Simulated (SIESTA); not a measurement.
The system is MgTe.

```
Te Mg
1.0
     4.52000    0.00000    0.00000
    -2.26000    3.91443    0.00000
     0.00000    0.00000    7.33000
Te Mg
2 2
Direct
  0.66667 0.33333 0.88500
  0.33333 0.66667 0.38500
  0.66667 0.33333 0.50000
  0.33333 0.66667 0.00000
```

Base run:

- Program: SIESTA 5.4.2
- Functional: revPBE
- Potentials or basis: PseudoDojo 0.4 standard (PBE files)
- Basis: DZP (energy shift 0.003 Ry; two zetas on semicore shells)
- Grid cutoff: 800 Ry
- Energy shift: 0.003 Ry
- k mesh: 7 × 7 × 4
- Occupations: fermi-dirac, width 0.05 eV
- Spin: no spin polarisation

Its results: band gap on the k mesh 2.66 eV, direct; pressure 3.9 GPa; largest force 0.280 eV/Å.

Question: The run is repeated on the same cell with these changes: functional from revPBE to PW91. What comes out?

Answer: Band gap on the k mesh 2.53 eV, direct; pressure 2.9 GPa; largest force 0.275 eV/Å.

PW91 binds more tightly than revPBE, so the same cell stands under less pressure.

Caveats: the potentials were made for another functional, which shifts forces and pressure; spin-orbit coupling is left out, which moves the levels of the heavy elements; an odd mesh through Γ misses points on the zone boundary, where band edges often lie; the basis of atomic orbitals isn't converged, which shifts pressures, moduli and gaps.

Wall times with 4 atoms in the input: revPBE single point, 57 s; PW91 single point, 60 s. They ran on one thread of AMD EPYC 7R43 (Zen 3). The times give a sense of scale, and aren't a controlled comparison. The hosts were shared, so the times are rough.
